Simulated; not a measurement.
CuO:

```
CELL_PARAMETERS angstrom
4.16094 0.00000 0.00000
0.00000 4.16094 0.00000
0.00000 0.00000 3.88764
ATOMIC_POSITIONS crystal
Cu 0.50000 0.00000 0.50000
Cu 0.00000 0.50000 0.50000
Cu 0.00000 0.00000 0.00000
O 0.00000 0.00000 0.50000
O 0.50000 0.00000 0.00000
O 0.00000 0.50000 0.00000
```

Measurements of this composition are mostly on another form, of space group No. 15.

| Item | Value |
| --- | --- |
| Program | unnamed code |
| Task | relaxation of cell and atoms |
| Functional | PBEsol |
| Potentials or basis | built-in PAW |
| Cutoff | 420 eV (not typed: the program's choice for these potentials) |
| k mesh | 7 × 7 × 7 |
| Occupations | fermi-dirac, width 0.05 eV |
| Spin | no spin polarisation |

At the start: volume 11.22 Å³/atom.

**Question.** How do energy, volume and symmetry change on relaxing?

**Answer.** It ends after 8 steps and the volume is 10.81 Å³/atom (-3.6 %); space group P4/mmm (No. 123, to 0.05 Å).

Step by step:
| step | energy change (eV) | largest force (eV/Å) | volume (Å³) |
| --- | --- | --- | --- |
| 1 | 0.0000 | 0.0000 | 67.31 |
| 2 | -0.0351 | 0.0000 | 66.16 |
| 3 | -0.0522 | 0.0000 | 64.88 |
| 4 | -0.0518 | 0.0000 | 64.96 |
| 5 | -0.0518 | 0.0000 | 64.98 |
| 6 | -0.0431 | 0.0000 | 64.98 |
| 7 | -0.0435 | 0.0000 | 64.88 |
| 8 | -0.0432 | 0.0000 | 64.88 |

Final structure:
```
CELL_PARAMETERS angstrom
4.11054 0.00000 0.00000
0.00000 4.11054 0.00000
0.00000 0.00000 3.84006
ATOMIC_POSITIONS crystal
Cu 0.50000 0.00000 0.50000
Cu 0.00000 0.50000 0.50000
Cu 0.00000 0.00000 0.00000
O 0.00000 0.00000 0.50000
O 0.50000 0.00000 0.00000
O 0.00000 0.50000 0.00000
```

Caveat: the plane-wave basis is chosen anew once the cell has moved, so the energies of steps on either side of that aren't comparable; the pressure holds a Pulay correction of +0.7 GPa for the finite cutoff; an odd number of electrons without spin polarisation forces a metal; a magnetic or distorted state may lie lower; the run has no spin polarisation; the PAW data sets come from PBE, with cores solved anew for the run's functional, which leaves a small shift of forces and pressure.

The PBEsol cell relaxation behind this (6 atoms in its input) took 17 s of wall time on 2 threads of Intel Xeon 6975P-C (Granite Rapids), with a peak memory of 0.48 GiB. Launch command: `dft run input.yaml --threads 2 --pin off --max-ram 5632MiB --backend cpu --events-out ev --progress --plain --runs-dir out`. The host was shared with other jobs. The program was a development build.
